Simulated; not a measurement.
# TlCl: the relaxed cell by functional

Start: a database entry of this compound, its volume slightly rescaled.

```
CELL_PARAMETERS angstrom
3.87270 0.00000 0.00000
0.00000 3.87270 0.00000
0.00000 0.00000 3.87270
ATOMIC_POSITIONS crystal
Tl 0.00000 0.00000 0.00000
Cl 0.50000 0.50000 0.50000
```

Atoms and cell were relaxed at zero pressure with plane-wave PAW DFT (one set of PAW datasets, made under PBE, for all functionals; 420 eV, r2SCAN 500 eV; 8×8×8 Γ-centred mesh, fermi-dirac occupations of width 0.020 eV; no spin polarisation, no spin-orbit coupling, no dispersion correction), keeping the symmetry (Pm-3m, No. 221).

Four functionals were used, LDA, PBEsol, PBE and r2SCAN. Their relaxed conventional cells, unnamed:

```tsv
run	a (Å)	volume (Å³/atom)
A	3.838	28.26
B	3.769	26.77
C	3.694	25.21
D	3.899	29.64
```

Question: Which run is LDA's and which PBE's?

Answer: C is LDA, which overbinds and gives the smallest cell, and D is PBE, as a rule the largest. Of the two between, B is PBEsol and A is r2SCAN, an order that varies from crystal to crystal. Formation energies in eV an atom: LDA -1.049, PBEsol -0.969, PBE -1.007, r2SCAN -1.176.

Caveats: each relaxation keeps the start's symmetry, so a distorted cell may lie lower; computed cells are at 0 K with fixed nuclei; no spin-orbit coupling, which moves formation energies of heavy elements; without dispersion the spacing of weakly bound layers is ill defined; formation energies are at zero smearing against the elements' usual phases under the same functional, gases as free molecules, uncorrected.

Cost: 5 timed runs behind this (inputs of 2 atoms) needed 2.5 to 5.6 s of wall time each (median 3 s), on 2 threads of Intel Xeon 6975P-C (Granite Rapids). Launch command: `dft run input.yaml --threads 2 --pin off --max-ram 5632MiB --backend cpu --events-out ev --progress --plain --runs-dir out`. The hosts were shared, and the program was a development build.
